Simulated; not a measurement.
Density of states of ScB$_{2}$ (P6/mmm, a = 3.126 Å, b = 3.126 Å, c = 3.484 Å, α = 90.00°, β = 90.00°, γ = 120.00°), in states per eV and primitive cell, averaged over bins of 0.4 eV. Method: DFT PBEsol, scalar-relativistic, plane waves, PAW.

Plane waves to 420 eV, a k mesh through Γ of 18×18×12 on the computed 3-atom cell and Gaussian smearing (0.10 eV); no spin polarisation.

The cell is relaxed at this level. The states (both spins) are summed by tetrahedra on a 27×27×18 mesh at the self-consistent density. Energies are bin centres; the table starts no lower than −8 eV and ends at 6 eV, or lower where the solved bands end.

It is a metal at this level.

```
E − E_F (eV) total Sc 3d B 2p B 2s Sc 4s
       -7.85   0.54   0.08  0.20  0.24   0.01
       -7.45   0.28   0.04  0.12  0.11   0.00
       -7.05   0.26   0.03  0.14  0.08   0.00
       -6.65   0.59   0.08  0.31  0.17   0.01
       -6.25   0.68   0.08  0.38  0.19   0.00
       -5.85   0.54   0.07  0.31  0.14   0.00
       -5.45   0.53   0.07  0.32  0.11   0.01
       -5.05   0.58   0.08  0.36  0.10   0.02
       -4.65   0.66   0.09  0.44  0.09   0.02
       -4.25   0.90   0.12  0.64  0.08   0.03
       -3.85   0.85   0.12  0.62  0.06   0.02
       -3.45   1.08   0.17  0.79  0.07   0.03
       -3.05   1.16   0.19  0.86  0.06   0.02
       -2.65   1.36   0.23  1.03  0.04   0.03
       -2.25   1.65   0.32  1.23  0.03   0.03
       -1.85   2.38   0.63  1.66  0.02   0.02
       -1.45   1.37   0.41  0.92  0.01   0.00
       -1.05   1.07   0.42  0.63  0.01   0.00
       -0.65   0.84   0.43  0.39  0.00   0.00
       -0.25   0.90   0.57  0.30  0.01   0.01
        0.15   0.91   0.63  0.24  0.01   0.02
        0.55   0.72   0.53  0.17  0.00   0.01
        0.95   0.52   0.39  0.11  0.00   0.01
        1.35   0.27   0.21  0.05  0.00   0.00
        1.75   0.29   0.22  0.06  0.00   0.00
        2.15   0.57   0.43  0.12  0.00   0.00
        2.55   0.88   0.67  0.18  0.00   0.00
        2.95   1.39   1.02  0.30  0.03   0.01
        3.35   1.67   1.25  0.31  0.05   0.01
        3.75   1.79   1.44  0.26  0.04   0.01
        4.15   1.92   1.56  0.26  0.05   0.01
        4.55   2.34   1.89  0.34  0.06   0.01
        4.95   3.11   2.50  0.42  0.12   0.02
        5.35   2.43   1.90  0.33  0.14   0.02
        5.75   1.45   0.98  0.27  0.14   0.03
```

The columns after the total are the main Löwdin projections on the occupied valence shells of the potentials; 1 other is left out. The rest of the total lies in those, in shells that are empty in the free atom, which aren't projected, and between the atoms.

Cost: 1 run of about 1.2 core-minutes, on AMD EPYC 7571 (shared hosts).